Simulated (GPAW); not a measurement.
# TiO (Pm-3m) in GPAW: settings compared

The runs below take TiO through relaxation of cell and atoms, with PBEsol, PBEsol+D3.

Program: GPAW 26.7.0. These are calculated values, not measurements. Logs are shortened: lines on timing, memory, paths and dates and some standing lists are left out, and cuts for length are marked. The log counts tension as positive stress, the text compression.

**1. The crystal as given**

It takes space group Pm-3m (No. 221, cubic). Conventional cell: a = 4.087 Å, b = 4.087 Å, c = 4.087 Å, α = 90.00°, β = 90.00°, γ = 90.00°. Ti (site symmetry 4/mmm) is surrounded by 4 O at 2.04 Å. O (site symmetry 4/mmm) is surrounded by 4 Ti at 2.04 Å.

The cell comes from a database or a generator and needn't be the stable form of this composition.

**2. Relaxation of cell and atoms, PBEsol**

run.py

```python
from ase import Atoms
from ase.filters import FrechetCellFilter
from ase.io import write
from ase.optimize import BFGS
from gpaw import GPAW, PW, setup_paths

setup_paths.insert(0, '.')

atoms = Atoms(['Ti', 'Ti', 'Ti', 'O', 'O', 'O'],
              cell=[[4.086668, 0.0, 0.0],
                    [0.0, 4.086668, 0.0],
                    [0.0, 0.0, 4.086668]],
              scaled_positions=[[0.5, 0.0, 0.5],
                                [0.0, 0.5, 0.5],
                                [0.5, 0.5, 0.0],
                                [0.0, 0.0, 0.5],
                                [0.5, 0.0, 0.0],
                                [0.0, 0.5, 0.0]],
              pbc=True)

calc = GPAW(mode=PW(800),
            xc='PBEsol',
            kpts={'size': (6, 6, 6), 'gamma': True},
            occupations={'name': 'fermi-dirac', 'width': 0.05},
            nbands=49,
            convergence={'density': 1e-05, 'forces': 0.0001},
            maxiter=150,
            txt='gpaw.txt')
atoms.calc = calc
opt = BFGS(FrechetCellFilter(atoms), trajectory='relax.traj', logfile='-')
done = opt.run(fmax=0.02, steps=60)
calc.write('gs.gpw')
write('result.traj', atoms)
print('Converged:', done)
print('Cell:', atoms.cell.cellpar().round(4))
print('Volume:', round(atoms.get_volume(), 4))
print(atoms.get_scaled_positions().round(5))
```

Potentials or basis: PAW data sets generated in the run's folder for this functional, pw.

Command:

```console
$ gpaw-setup -f PBEsol O Ti
$ OMP_NUM_THREADS=1 python run.py
```

gpaw.txt:

```text
__  _  _
 | _ |_)|_||  |
 |__||  | ||/\| - 26.7.0

Input parameters:
  mode=PW(ecut=800.0),
  convergence={'density': 1e-05, 'forces': 0.0001},
  kpts=MonkhorstPack(size=(6, 6, 6), gamma=True),
  maxiter=150,
  nbands=49,
  occupations=Occupations(name='fermi-dirac', width=0.05),
  xc=XC(name='PBEsol')

Diagonalizing LCAO Hamiltonian
Converting LCAO to pw mode
    .---------.
   /|         |
  / |         |
 *  |         |
 | Ti         |
 |  .---------.
 O O  Tii    /
 |/         /
 *----O----*

Atoms  # Å, Bohr magnetons
|   | symbol |        x |        y |        z |    initial magnetic moments |
|---|--------|----------|----------|----------|-----------------------------|
| 0 |     Ti | 2.043334 | 0.000000 | 2.043334 | ( 0.0000,  0.0000,  0.0000) |
| 1 |     Ti | 0.000000 | 2.043334 | 2.043334 | ( 0.0000,  0.0000,  0.0000) |
| 2 |     Ti | 2.043334 | 2.043334 | 0.000000 | ( 0.0000,  0.0000,  0.0000) |
| 3 |      O | 0.000000 | 0.000000 | 2.043334 | ( 0.0000,  0.0000,  0.0000) |
| 4 |      O | 2.043334 | 0.000000 | 0.000000 | ( 0.0000,  0.0000,  0.0000) |
| 5 |      O | 0.000000 | 2.043334 | 0.000000 | ( 0.0000,  0.0000,  0.0000) |

Unit cell  # Å
| periodic |        x |        y |        z |  lengths |    angles |
|----------|----------|----------|----------|----------|-----------|
|      yes | 4.086668 | 0.000000 | 0.000000 | 4.086668 | 90.000000 |
|      yes | 0.000000 | 4.086668 | 0.000000 | 4.086668 | 90.000000 |
|      yes | 0.000000 | 0.000000 | 4.086668 | 4.086668 | 90.000000 |

Number of symmetries: 48
Symmetry operations  # r_c * U_cc + t_c -> r_c
|    | kind |            matrix            |
|----|------|------------------------------|
|  0 |  E   |  1, 0, 0,  0, 1, 0,  0, 0, 1 |
|  1 |  σ   |  1, 0, 0,  0, 1, 0,  0, 0,-1 |
|  2 |  σ   |  1, 0, 0,  0, 0, 1,  0, 1, 0 |
|  3 |  C4  |  1, 0, 0,  0, 0, 1,  0,-1, 0 |
|  4 |  C4  |  1, 0, 0,  0, 0,-1,  0, 1, 0 |
|  5 |  σ   |  1, 0, 0,  0, 0,-1,  0,-1, 0 |
|  6 |  σ   |  1, 0, 0,  0,-1, 0,  0, 0, 1 |
|  7 |  C2  |  1, 0, 0,  0,-1, 0,  0, 0,-1 |
|  8 |  σ   |  0, 1, 0,  1, 0, 0,  0, 0, 1 |
|  9 |  C2  |  0, 1, 0,  1, 0, 0,  0, 0,-1 |
| 10 |  C3  |  0, 1, 0,  0, 0, 1,  1, 0, 0 |
| 11 |  S6  |  0, 1, 0,  0, 0, 1, -1, 0, 0 |
| 12 |  S6  |  0, 1, 0,  0, 0,-1,  1, 0, 0 |
| 13 |  C3  |  0, 1, 0,  0, 0,-1, -1, 0, 0 |
| 14 |  C4  |  0, 1, 0, -1, 0, 0,  0, 0, 1 |
| 15 |  S4  |  0, 1, 0, -1, 0, 0,  0, 0,-1 |
| 16 |  C3  |  0, 0, 1,  1, 0, 0,  0, 1, 0 |
| 17 |  S6  |  0, 0, 1,  1, 0, 0,  0,-1, 0 |
| 18 |  σ   |  0, 0, 1,  0, 1, 0,  1, 0, 0 |
| 19 |  C4  |  0, 0, 1,  0, 1, 0, -1, 0, 0 |
| 20 |  C2  |  0, 0, 1,  0,-1, 0,  1, 0, 0 |
| 21 |  S4  |  0, 0, 1,  0,-1, 0, -1, 0, 0 |
[... 218 lines left out ...]
No gap
No difference between direct/indirect transitions

Stress tensor  # eV/Ang^3
|        x |        y |        z |
|----------|----------|----------|
| 0.043852 | 0.000000 | 0.000000 |
| 0.000000 | 0.043852 | 0.000000 |
| 0.000000 | 0.000000 | 0.043852 |

Forces  # eV/Ang
|        x |       y |       z |
|----------|---------|---------|
|  0.00000 | 0.00000 | 0.00000 |  # Ti   0
|  0.00000 | 0.00000 | 0.00000 |  # Ti   1
|  0.00000 | 0.00000 | 0.00000 |  # Ti   2
|  0.00000 | 0.00000 | 0.00000 |  # O    3
| -0.00000 | 0.00000 | 0.00000 |  # O    4
|  0.00000 | 0.00000 | 0.00000 |  # O    5

Interpolating wave functions to new cell
    .---------.
   /|         |
  / |         |
 *  |         |
 |Ti|         |
 |  .---------.
 O /  Ti     /
 |/    Ti   /
 *----O----*

Atoms  # Å, Bohr magnetons
|   | symbol |        x |        y |        z |    initial magnetic moments |
|---|--------|----------|----------|----------|-----------------------------|
| 0 |     Ti | 2.040909 | 0.000000 | 2.040909 | ( 0.0000,  0.0000,  0.0000) |
| 1 |     Ti | 0.000000 | 2.040909 | 2.040909 | ( 0.0000,  0.0000,  0.0000) |
| 2 |     Ti | 2.040909 | 2.040909 | 0.000000 | ( 0.0000,  0.0000,  0.0000) |
| 3 |      O | 0.000000 | 0.000000 | 2.040909 | ( 0.0000,  0.0000,  0.0000) |
| 4 |      O | 2.040909 | 0.000000 | 0.000000 | ( 0.0000,  0.0000,  0.0000) |
| 5 |      O | 0.000000 | 2.040909 | 0.000000 | ( 0.0000,  0.0000,  0.0000) |

Unit cell  # Å
| periodic |        x |        y |        z |  lengths |    angles |
|----------|----------|----------|----------|----------|-----------|
|      yes | 4.081817 | 0.000000 | 0.000000 | 4.081817 | 90.000000 |
|      yes | 0.000000 | 4.081817 | 0.000000 | 4.081817 | 90.000000 |
|      yes | 0.000000 | 0.000000 | 4.081817 | 4.081817 | 90.000000 |

Number of symmetries: 48
Symmetry operations  # r_c * U_cc + t_c -> r_c
|    | kind |            matrix            |
|----|------|------------------------------|
|  0 |  E   |  1, 0, 0,  0, 1, 0,  0, 0, 1 |
|  1 |  σ   |  1, 0, 0,  0, 1, 0,  0, 0,-1 |
|  2 |  σ   |  1, 0, 0,  0, 0, 1,  0, 1, 0 |
|  3 |  C4  |  1, 0, 0,  0, 0, 1,  0,-1, 0 |
|  4 |  C4  |  1, 0, 0,  0, 0,-1,  0, 1, 0 |
|  5 |  σ   |  1, 0, 0,  0, 0,-1,  0,-1, 0 |
|  6 |  σ   |  1, 0, 0,  0,-1, 0,  0, 0, 1 |
|  7 |  C2  |  1, 0, 0,  0,-1, 0,  0, 0,-1 |
|  8 |  σ   |  0, 1, 0,  1, 0, 0,  0, 0, 1 |
|  9 |  C2  |  0, 1, 0,  1, 0, 0,  0, 0,-1 |
| 10 |  C3  |  0, 1, 0,  0, 0, 1,  1, 0, 0 |
| 11 |  S6  |  0, 1, 0,  0, 0, 1, -1, 0, 0 |
| 12 |  S6  |  0, 1, 0,  0, 0,-1,  1, 0, 0 |
| 13 |  C3  |  0, 1, 0,  0, 0,-1, -1, 0, 0 |
| 14 |  C4  |  0, 1, 0, -1, 0, 0,  0, 0, 1 |
| 15 |  S4  |  0, 1, 0, -1, 0, 0,  0, 0,-1 |
| 16 |  C3  |  0, 0, 1,  1, 0, 0,  0, 1, 0 |
| 17 |  S6  |  0, 0, 1,  1, 0, 0,  0,-1, 0 |
| 18 |  σ   |  0, 0, 1,  0, 1, 0,  1, 0, 0 |
| 19 |  C4  |  0, 0, 1,  0, 1, 0, -1, 0, 0 |
| 20 |  C2  |  0, 0, 1,  0,-1, 0,  1, 0, 0 |
| 21 |  S4  |  0, 0, 1,  0,-1, 0, -1, 0, 0 |
[... 218 lines left out ...]
Stress tensor  # eV/Ang^3
|        x |        y |        z |
|----------|----------|----------|
| 0.039479 | 0.000000 | 0.000000 |
| 0.000000 | 0.039479 | 0.000000 |
| 0.000000 | 0.000000 | 0.039479 |

Forces  # eV/Ang
|        x |        y |        z |
|----------|----------|----------|
| -0.00000 | -0.00000 | -0.00000 |  # Ti   0
| -0.00000 | -0.00000 | -0.00000 |  # Ti   1
| -0.00000 | -0.00000 | -0.00000 |  # Ti   2
| -0.00000 | -0.00000 |  0.00000 |  # O    3
|  0.00000 |  0.00000 |  0.00000 |  # O    4
|  0.00000 |  0.00000 | -0.00000 |  # O    5

Interpolating wave functions to new cell

         Ti
       O    Ti
         O    Ti
            O

Atoms  # Å, Bohr magnetons
|   | symbol |         x |         y |         z |    initial magnetic moments |
|---|--------|-----------|-----------|-----------|-----------------------------|
| 0 |     Ti |  2.019889 |  0.000000 |  2.019889 | ( 0.0000,  0.0000,  0.0000) |
| 1 |     Ti | -0.000000 |  2.019889 |  2.019889 | ( 0.0000,  0.0000,  0.0000) |
| 2 |     Ti |  2.019889 |  2.019889 |  0.000000 | ( 0.0000,  0.0000,  0.0000) |
| 3 |      O |  0.000000 | -0.000000 |  2.019889 | ( 0.0000,  0.0000,  0.0000) |
| 4 |      O |  2.019889 | -0.000000 | -0.000000 | ( 0.0000,  0.0000,  0.0000) |
| 5 |      O | -0.000000 |  2.019889 | -0.000000 | ( 0.0000,  0.0000,  0.0000) |

Unit cell  # Å
| periodic |        x |         y |        z |  lengths |    angles |
|----------|----------|-----------|----------|----------|-----------|
|      yes | 4.039778 | -0.000000 | 0.000000 | 4.039778 | 90.000000 |
|      yes | 0.000000 |  4.039778 | 0.000000 | 4.039778 | 90.000000 |
|      yes | 0.000000 | -0.000000 | 4.039778 | 4.039778 | 90.000000 |

Number of symmetries: 48
Symmetry operations  # r_c * U_cc + t_c -> r_c
|    | kind |            matrix            |
|----|------|------------------------------|
|  0 |  E   |  1, 0, 0,  0, 1, 0,  0, 0, 1 |
|  1 |  σ   |  1, 0, 0,  0, 1, 0,  0, 0,-1 |
|  2 |  σ   |  1, 0, 0,  0, 0, 1,  0, 1, 0 |
|  3 |  C4  |  1, 0, 0,  0, 0, 1,  0,-1, 0 |
|  4 |  C4  |  1, 0, 0,  0, 0,-1,  0, 1, 0 |
|  5 |  σ   |  1, 0, 0,  0, 0,-1,  0,-1, 0 |
|  6 |  σ   |  1, 0, 0,  0,-1, 0,  0, 0, 1 |
|  7 |  C2  |  1, 0, 0,  0,-1, 0,  0, 0,-1 |
|  8 |  σ   |  0, 1, 0,  1, 0, 0,  0, 0, 1 |
|  9 |  C2  |  0, 1, 0,  1, 0, 0,  0, 0,-1 |
| 10 |  C3  |  0, 1, 0,  0, 0, 1,  1, 0, 0 |
| 11 |  S6  |  0, 1, 0,  0, 0, 1, -1, 0, 0 |
| 12 |  S6  |  0, 1, 0,  0, 0,-1,  1, 0, 0 |
| 13 |  C3  |  0, 1, 0,  0, 0,-1, -1, 0, 0 |
| 14 |  C4  |  0, 1, 0, -1, 0, 0,  0, 0, 1 |
| 15 |  S4  |  0, 1, 0, -1, 0, 0,  0, 0,-1 |
| 16 |  C3  |  0, 0, 1,  1, 0, 0,  0, 1, 0 |
| 17 |  S6  |  0, 0, 1,  1, 0, 0,  0,-1, 0 |
| 18 |  σ   |  0, 0, 1,  0, 1, 0,  1, 0, 0 |
| 19 |  C4  |  0, 0, 1,  0, 1, 0, -1, 0, 0 |
| 20 |  C2  |  0, 0, 1,  0,-1, 0,  1, 0, 0 |
| 21 |  S4  |  0, 0, 1,  0,-1, 0, -1, 0, 0 |
[... 197 lines left out ...]
|         20 |         4.833 |     2.000 |
|         21 |         4.987 |     2.000 |
|         22 |         5.891 |     2.000 |
|         23 |         5.891 |     2.000 |
|         24 |         5.891 |     2.000 |
|         25 |         7.359 |     2.000 |
[... 8 lines left out ...]
|         34 |        12.519 |     0.000 |
|         35 |        12.519 |     0.000 |
|        ... |               |           |
|         48 |        26.678 |     0.000 |

No gap
No difference between direct/indirect transitions

Stress tensor  # eV/Ang^3
|         x |         y |         z |
|-----------|-----------|-----------|
| -0.001633 |  0.000000 |  0.000000 |
|  0.000000 | -0.001633 |  0.000000 |
|  0.000000 |  0.000000 | -0.001633 |

Forces  # eV/Ang
|        x |        y |        z |
|----------|----------|----------|
|  0.00000 |  0.00000 |  0.00000 |  # Ti   0
| -0.00000 | -0.00000 |  0.00000 |  # Ti   1
|  0.00000 | -0.00000 |  0.00000 |  # Ti   2
|  0.00000 |  0.00000 | -0.00000 |  # O    3
| -0.00000 |  0.00000 |  0.00000 |  # O    4
|  0.00000 | -0.00000 |  0.00000 |  # O    5

# Writing to gs.gpw (mode='')
```

Wall time 2.5 min (1 thread of Arm Neoverse V2, shared host); peak memory 0.35 GiB.

Results:

| Item | Value |
| --- | --- |
| Free energy | -53.1741 eV |
| Relaxed volume | 10.99 Å³/atom |
| Relaxed cell | a = 4.040 Å, b = 4.040 Å, c = 4.040 Å, α = 90.00°, β = 90.00°, γ = 90.00° |
| Space group after relaxing (to 0.05 Å) | Pm-3m (No. 221) |
| Energy gained by relaxing | 7.5 meV/atom |
| Ionic steps | 3 |
| Pressure after relaxing | 0.3 GPa |
| Band gap on the k mesh | none (metal or under the smearing width) |

Step by step:
```tsv
step	energy change (eV)	largest force (eV/Å)	pressure (GPa)	volume (Å³)
1	0.0000	0.0000	-7.03	68.25
2	-0.0096	0.0000	-6.33	68.01
3	-0.0451	0.0000	0.26	65.93
```

Final structure:
```
Ti O
1.0
     4.03978    0.00000    0.00000
     0.00000    4.03978    0.00000
     0.00000    0.00000    4.03978
Ti O
3 3
Direct
  0.50000 0.00000 0.50000
  0.00000 0.50000 0.50000
  0.50000 0.50000 0.00000
  0.00000 0.00000 0.50000
  0.50000 0.00000 0.00000
  0.00000 0.50000 0.00000
```

Levels at points of the mesh, in eV from the Fermi level:
| k point | band 25 | band 26 | band 27 | band 28 | band 29 | band 30 |
| --- | --- | --- | --- | --- | --- | --- |
| (0.00, 0.00, 0.00) | -3.03 | -1.57 | -1.57 | -1.57 | 1.38 | 1.38 |
| (0.50, 0.00, 0.00) | -2.66 | -1.15 | 0.43 | 0.43 | 0.77 | 1.38 |
| (0.50, 0.50, 0.00) | -1.34 | -0.77 | 0.01 | 0.01 | 1.97 | 2.02 |
| (0.50, 0.50, 0.50) | -0.65 | -0.65 | -0.65 | 0.58 | 2.77 | 2.77 |

Caveat: the real-space grid changes only in steps as the cell moves; semilocal functionals often make such compounds metallic where correlation or magnetic order opens a gap, which also shifts bond lengths.

**3. Relaxation of cell and atoms, PBEsol+D3**

run.py: that of step 2 with these lines changed.

```diff
@@ -1,2 +1,3 @@
 from ase import Atoms
+from ase.calculators.mixing import SumCalculator
 from ase.filters import FrechetCellFilter
@@ -4,2 +5,3 @@
 from ase.optimize import BFGS
+from dftd3.ase import DFTD3
 from gpaw import GPAW, PW, setup_paths
@@ -28,3 +30,3 @@
             txt='gpaw.txt')
-atoms.calc = calc
+atoms.calc = SumCalculator([calc, DFTD3(method='pbesol', damping='d3zero')])
 opt = BFGS(FrechetCellFilter(atoms), trajectory='relax.traj', logfile='-')
```

Potentials or basis: PAW data sets generated in the run's folder for this functional, pw.

Command:

```console
$ gpaw-setup -f PBEsol O Ti
$ OMP_NUM_THREADS=1 python run.py
```

Run time: 3.2 min. Hardware: 1 thread of Arm Neoverse V2, shared host; peak memory 0.37 GiB.

It converged, with:

```yaml
Free_energy: -54.4729 eV
Relaxed_volume: 10.84 Å³/atom
Relaxed_cell: a = 4.022 Å, b = 4.022 Å, c = 4.022 Å, α = 90.00°, β = 90.00°, γ = 90.00°
Space_group_after_relaxing_to_0.05_Å: Pm-3m (No. 221)
Energy_gained_by_relaxing: 16.4 meV/atom
Ionic_steps: 4
Pressure_after_relaxing: 0.0 GPa
Band_gap_on_the_k_mesh: none (metal or under the smearing width)
Dispersion_energy_per_atom: -0.218 eV
```

The path:
```tsv
step	energy change (eV)	largest force (eV/Å)	pressure (GPa)	volume (Å³)
1	0.0000	0.0000	-10.14	68.25
2	-0.0203	0.0000	-9.15	67.90
3	-0.0980	0.0000	0.57	64.88
4	-0.0986	0.0000	-0.03	65.05
```

Final structure:
```yaml
crystal:
  lattice:
    - [4.02177, 0.00000, 0.00000]
    - [0.00000, 4.02177, 0.00000]
    - [0.00000, 0.00000, 4.02177]
  atoms:
    - { symbol: Ti, position: [0.50000, 0.00000, 0.50000] }
    - { symbol: Ti, position: [0.00000, 0.50000, 0.50000] }
    - { symbol: Ti, position: [0.50000, 0.50000, 0.00000] }
    - { symbol: O, position: [0.00000, 0.00000, 0.50000] }
    - { symbol: O, position: [0.50000, 0.00000, 0.00000] }
    - { symbol: O, position: [0.00000, 0.50000, 0.00000] }
```

Levels at points of the mesh, in eV from the Fermi level:
```tsv
k point	band 24	band 25	band 26	band 27	band 28	band 29	band 30	band 31
(0.00, 0.00, 0.00)	-3.07	-3.07	-1.60	-1.60	-1.60	1.40	1.40	1.40
(0.50, 0.00, 0.00)	-3.75	-2.69	-1.18	0.43	0.43	0.77	1.40	1.66
(0.50, 0.50, 0.00)	-2.59	-1.34	-0.79	0.01	0.01	2.01	2.06	2.11
(0.50, 0.50, 0.50)	-3.04	-0.67	-0.67	-0.67	0.61	2.82	2.82	2.82
```

Caveat: the real-space grid changes only in steps as the cell moves; semilocal functionals often make such compounds metallic where correlation or magnetic order opens a gap, which also shifts bond lengths; pairwise dispersion overbinds metals, which lowers pressure and volume.
